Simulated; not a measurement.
Sb: energy less free atoms and pressure as volume scale varies

Periodic Kohn-Sham DFT of a crystal at fixed atoms, scaled to volume_scale times the given cell; pressure positive in compression, energy less spherical unpolarised free atoms, largest_vzz the field gradient of largest size among the nuclei. The results are calculated, by an electronic-structure code.

The cell before it is scaled or strained (space group I4/mmm, No. 139):
```
cell vectors (Å)
  -1.5050     1.5050     2.4800
   1.5050    -1.5050     2.4800
   1.5050     1.5050    -2.4800
atoms (fractions of the cell vectors)
Sb  0.00000  0.00000  0.00000
```

Settings of every row: method all-electron LAPW; functional PBE; relativity scalar; k mesh 19x19x19; filling fermi-dirac; smearing width 0.05 eV; basis error target 0.25 meV/atom; nucleus gaussian.

Atom start moment: 0 on all atoms.

Limits: all rows lie far from zero pressure; no spin-orbit coupling on heavy atoms.

```csv
row,volume scale,V (Å³/atom),energy less free atoms (eV/atom),pressure (GPa)
1,0.94,21.121,-3.3681,28.863
2,0.95,21.346,-3.4073,27.049
3,0.96,21.57,-3.444,25.328
4,0.98,22.02,-3.5105,22.138
5,0.99,22.244,-3.5405,20.658
6,1,22.469,-3.5685,19.247
7,1.01,22.694,?,?
8,1.02,22.918,-3.6187,16.63
9,1.04,23.368,-3.662,14.271
10,1.05,23.593,-3.6813,13.18
11,1.06,23.817,-3.699,12.142
```

Question: what energy less free atoms and pressure should row 7 give?

Worked fit of energy less free atoms. Take u = (V_r/V)^(2/3) − 1 with V_r = 22.357 Å³ an atom, which is twice the finite (Eulerian) strain; such expansions in the strain, on which the Birch-Murnaghan equation of state is built, carry the rest volume and the bulk modulus. The shown rows have u = 0.03864, 0.03133, 0.02418, 0.01018, 0.00338, -0.00333, -0.01639, -0.02905, -0.03524, -0.0413. Least squares give energy less free atoms = −3.55477 + 4.1734 × u + 16.776 × u² + 6.7 × u³ eV/atom; a parabola predicts inner rows, each left out in turn, worse (root mean square 9.2e-05 against 4.3e-05 eV/atom). All shown rows lie on it to the printed digit. The withheld row has u = -0.00992, so the fit gives −3.55477 + 4.1734 × (-0.00992) + 16.776 × (-0.00992)² + 6.7 × (-0.00992)³ = -3.5945 eV/atom.

The calculation gave -3.5945 eV/atom. The fit meets it to the printed digit.

Worked fit of pressure. Take u = (V_r/V)^(2/3) − 1 with V_r = 22.357 Å³ an atom, which is twice the finite (Eulerian) strain; such expansions in the strain, on which the Birch-Murnaghan equation of state is built, carry the rest volume and the bulk modulus. The shown rows have u = 0.03864, 0.03133, 0.02418, 0.01018, 0.00338, -0.00333, -0.01639, -0.02905, -0.03524, -0.0413. Least squares give pressure = 19.9394 + 210.462 × u + 526.64 × u² GPa; a straight line predicts inner rows, each left out in turn, worse (root mean square 0.3 against 0.0044 GPa). The rows lie off it by 0.005, -0.001, -0.008, 0.002, 0.001, 0.003, -0.001, 0.001, 0.003, -0.004 (root mean square 0.0036 GPa). The withheld row has u = -0.00992, so the fit gives 19.9394 + 210.462 × (-0.00992) + 526.64 × (-0.00992)² = 17.903 GPa.

The calculation gave 17.905 GPa. The fit lies 0.002 GPa (0.012 % of the column's range) below it; its largest miss of a shown row is 0.008 GPa.

Cost: 11 timed runs behind this took 23 to 50 s of wall time each (median 35 s), on one thread of various Arm Neoverse and Intel Xeon processors. Launch command of the longest: `dft run input.yaml --threads 1 --pin off --max-ram 2048MiB --backend cpu --events-out ev --progress --plain --runs-dir out`. The hosts were shared, and the program was a development build.
